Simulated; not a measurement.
**InAs under changes of volume**

One of the cells (28.529 Å³/atom); the others are scaled copies at fixed shape and fractional positions:

```
CELL_PARAMETERS angstrom
4.31140 0.00000 0.00000
-2.15570 3.73378 0.00000
0.00000 0.00000 7.08879
ATOMIC_POSITIONS crystal
In 0.33333 0.66667 0.00059
In 0.66667 0.33333 0.50059
As 0.33333 0.66667 0.37491
As 0.66667 0.33333 0.87491
```

Measurements of this composition are mostly on another form, of space group No. 216.

| Property | Result |
| --- | --- |
| Program | unnamed code |
| Functional | r2SCAN |
| Dispersion | D4 |
| Potentials or basis | built-in PAW |
| Cutoff | 500 eV (not typed: the program's choice for these potentials) |
| k mesh | 7 × 7 × 4 |
| Occupations | fermi-dirac, width 0.05 eV |
| Spin | no spin polarisation |

| volume (Å³/atom) | energy over the lowest point (meV/atom) | pressure (GPa) | gap on the mesh (eV) | largest force (eV/Å) |
| --- | --- | --- | --- | --- |
| 26.817 | 13.33 | 3.3 | 0.47 | 0.019 |
| 27.387 | 4.15 | 1.9 | 0.35 | 0.013 |
| 27.958 | 0.00 | 0.5 | 0.24 | 0.007 |
| 28.529 | 0.32 | -0.6 | 0.13 | 0.003 |
| 29.099 | 4.56 | -1.7 | none | 0.000 |
| 29.670 | 12.25 | -2.6 | none | 0.004 |
| 30.240 | ? | ? | ? | ? |

Question: What does the run at 30.240 Å³/atom give?

Answer: Energy over the lowest point 23.09 meV/atom; pressure -3.5 GPa; gap on the mesh none; largest force 0.007 eV/Å.

Worked out: A Birch-Murnaghan fit of order 3 (a polynomial in V^(-2/3)) to the other rows has its minimum at 28.20 Å³/atom with B0 = V·E''(V) = 59 GPa and B' = 5.3 at fixed shape and positions, which overstates the stiffness. It gives 22.97 meV/atom at 30.240 Å³/atom, against the run's 23.09, and -dE/dV = -3.4 GPa, against -3.5.

Energies are extrapolated to zero smearing.

Caveats: the PAW data sets come from PBE, with cores solved anew for the run's functional, which leaves a small shift of forces and pressure; odd divisions of the mesh miss points on the zone boundary, where band edges often lie, so the gap on the mesh can be too wide (some runs); spin-orbit coupling is left out, which moves the levels of the heavy elements (some runs); pairwise dispersion overbinds metals, which lowers pressure and volume (some runs).

A gap of «none» marks a metal or a gap under the smearing width.

Time and hardware: 7 timed runs behind this (r2SCAN+D4 single point; inputs of 4 atoms) needed 5.4 to 7 s of wall time each (median 5.6 s), on 2 threads of Intel Xeon Platinum 8581C (Emerald Rapids). Launch command: `dft run input.yaml --threads 2 --pin off --max-ram 5120MiB --backend cpu --events-out ev --progress --plain --runs-dir out`. The hosts were shared, so the times are rough. The program was a development build.
